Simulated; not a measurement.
This input for GdTiSi was spoiled on purpose:

```yaml
crystal:
  lattice:
    - [4.0611357489, 0.0, 0.0]
    - [0.0, 4.0611357489, 0.0]
    - [0.0, 0.0, 7.6409672232]
  atoms:
    - { symbol: Gd, position: [0.5, 0.0, 0.6507129163], spin: 7.0 }
    - { symbol: Gd, position: [0.0, 0.5, 0.3492870837], spin: 7.0 }
    - { symbol: Ti, position: [0.0, 0.0, 0.0] }
    - { symbol: Ti, position: [0.5, 0.5, 0.0] }
    - { symbol: Si, position: [0.5, 0.0, 0.2286183781] }
    - { symbol: Si, position: [0.0, 0.5, 0.7713816219] }
basis:
  ecutwfc: 420
  ecutrho_ratio: 4
kpoints:
  mp_grid: { grid: [6, 6, 4] }
  KSPACING: 400
hamiltonian:
  xc: pbe
  hubbard: { sites: [{ species: Gd, l: f, u_eff: 6.0 }] }
scf:
  occupations: { method: gaussian, width: 0.05 }
  max_iter: 80
output:
  forces: true
  stress: true
magnetization:
  spin_polarized: true
```

Launched as:
```sh
dft run input.yaml --threads 4 --pin off --max-ram 8192MiB --backend cpu --events-out ev --progress --plain --runs-dir out
```

Task: What is wrong with it?

Result: A keyword of another program. Against the sound input: kpoints.KSPACING: 400 (the cap on iterations is only a precaution).

What the program printed:

```
Error: YAML parse error: error: line 18 column 3: unknown field `KSPACING`, expected one of mp_grid, list, band_path, initial_grid, further_shifts
  --> <input>:18:3
   |
```

The input was refused before any iteration. Run time: 0.02 s on 4 threads of Arm Neoverse V1, with other jobs on the host, peak memory 0.021 GiB. The run before the change (PBE+U (U_eff = 6 eV on Gd 4f), 420 eV, 6×6×4 mesh) gave:

| run | P (GPa) | gap on the mesh (eV) | cell moment (μB) | largest force component (eV/Å) |
| --- | --- | --- | --- | --- |
| sound | 0.0 | metal | 14.66 | 0.001 |

The two runs also differ in their start: the sound one had the moments 7.97, 7.97, 0.00, 0.00, 0.00, 0.00 μB typed, and went on from the state of an earlier run.

The chain of runs began from a cell as deposited in COD, expanded in volume.

Of that run: The run wasn't fully tested for a lower electronic state.
